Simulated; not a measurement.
A relaxation computed with an electronic-structure code, from input to last step.

```yaml
crystal:
  lattice:
    - [3.9662308213, 0.0, 0.0]
    - [0.0, 4.067410179, 0.0]
    - [0.0, 0.0, 4.067410179]
  atoms:
    - { symbol: Cs, position: [0.5, 0.5, 0.5] }
    - { symbol: Au, position: [0.0, 0.0, 0.0] }
basis:
  ecutwfc: 420
kpoints:
  mp_grid: { grid: [8, 8, 8] }
hamiltonian:
  xc: lda
scf:
  occupations: { method: gaussian, width: 0.02 }
output:
  forces: true
  stress: true
  eigenvalues: true
relax:
  adjacent_minimum: "off"
  f_tol: 0.008
  max_steps: 40
  cell: { stress_tol: 0.015, fix: [a, angles] }
```

```bash
dft run input.yaml --threads 1 --pin off --max-ram 2560MiB --backend cpu --events-out ev --progress --plain --runs-dir out
```

Method: DFT LDA, scalar-relativistic, plane waves, PAW.

Of 4 frames 3 are shown, positions in Å and forces in eV/Å; the SCF threshold varies from step to step. Steps run on the plane waves of an earlier cell, with a Pulay correction in the pressure. The basis is chosen afresh for the last frame, the zero of the energies, and at times for earlier ones too; energy and pressure step there, also at an unchanged geometry.

```xyz
2
Lattice="3.9662 0.0000 0.0000 0.0000 4.0674 0.0000 0.0000 0.0000 4.0674" Properties=species:S:1:pos:R:3:forces:R:3 pbc="T T T" step=1 free_energy_over_end_meV_per_atom=0.05 pressure_GPa=0.18
Cs    1.9831    2.0337    2.0337    0.0000    0.0000    0.0000
Au    0.0000    0.0000    0.0000    0.0000    0.0000    0.0000
2
Lattice="3.9662 0.0000 0.0000 0.0000 4.0716 0.0000 0.0000 0.0000 4.0716" Properties=species:S:1:pos:R:3:forces:R:3 pbc="T T T" step=2 free_energy_over_end_meV_per_atom=0.02 pressure_GPa=0.14
Cs    1.9831    2.0358    2.0358    0.0000    0.0000    0.0000
Au    0.0000    0.0000    0.0000    0.0000    0.0000    0.0000
2
Lattice="3.9662 0.0000 0.0000 0.0000 4.0766 0.0000 0.0000 0.0000 4.0766" Properties=species:S:1:pos:R:3:forces:R:3 pbc="T T T" step=4 free_energy_over_end_meV_per_atom=0.00 pressure_GPa=0.08
Cs    1.9831    2.0383    2.0383    0.0000    0.0000    0.0000
Au    0.0000    0.0000    0.0000    0.0000    0.0000    0.0000
```

Time: 9.2 s on 1 thread of Intel(R) Xeon(R) 6975P-C (Granite Rapids) (shared host), peak memory 0.41 GiB.

Spin–orbit coupling is left out, which can shift energies with elements as heavy as these.